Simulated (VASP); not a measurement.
SmCo3B2:

```
CELL_PARAMETERS angstrom
5.07900 0.00000 0.00000
-2.53950 4.39854 0.00000
0.00000 0.00000 3.03100
ATOMIC_POSITIONS crystal
Co 0.50000 0.00000 0.50000
Co 0.50000 0.50000 0.50000
Co 0.00000 0.50000 0.50000
Sm 0.00000 0.00000 0.00000
B 0.33333 0.66667 0.00000
B 0.66667 0.33333 0.00000
```

Base run:

- Program: VASP 6.6.1
- Functional: PBE
- Potentials or basis: VASP PAW PBE potentials, release 64 (Co, Sm, B)
- Cutoff: 520 eV
- k mesh: 5 × 5 × 7
- Occupations: fermi-dirac, width 0.1 eV
- Spin: collinear spin, typed start
- Starting moments: [2.415, 2.415, 2.415, 4.025, 0.0, 0.0] μB
- Fixed moment: 11.27 μB
- Hubbard terms: Co d U = 5.8 eV, Sm f U = 6.7 eV

Its results: pressure 16.9 GPa; net moment 11.27 μB per cell; site moments Co +1.79; Sm +5.66; B -0.06 μB.

Q: The run is repeated on the same cell with these changes: fixed moment from 11.27 μB to none; moments at the start from [2.42, 2.42, 2.42, 4.03, 0.0, 0.0] to [3.0, 3.0, 3.0, 5.0, 0.0, 0.0]. What comes out?

A: Pressure 20.4 GPa; net moment 12.07 μB per cell; site moments Co +1.92; Sm +5.79; B -0.03 μB.

Caveats: the magnetic or orbital state may not be the lowest; the total moment is fixed, so each spin has its own Fermi level (some runs).

Time and hardware: of two timed runs behind this (PBE+U single point; inputs of 6 atoms), the shorter took 1.8 min of wall time and the longer 8.9 min, on one MPI rank of Intel Xeon 6975P-C (Granite Rapids). Launch command: `mpirun -np 1 vasp_std > vasp.out`. The hosts were shared with other jobs.
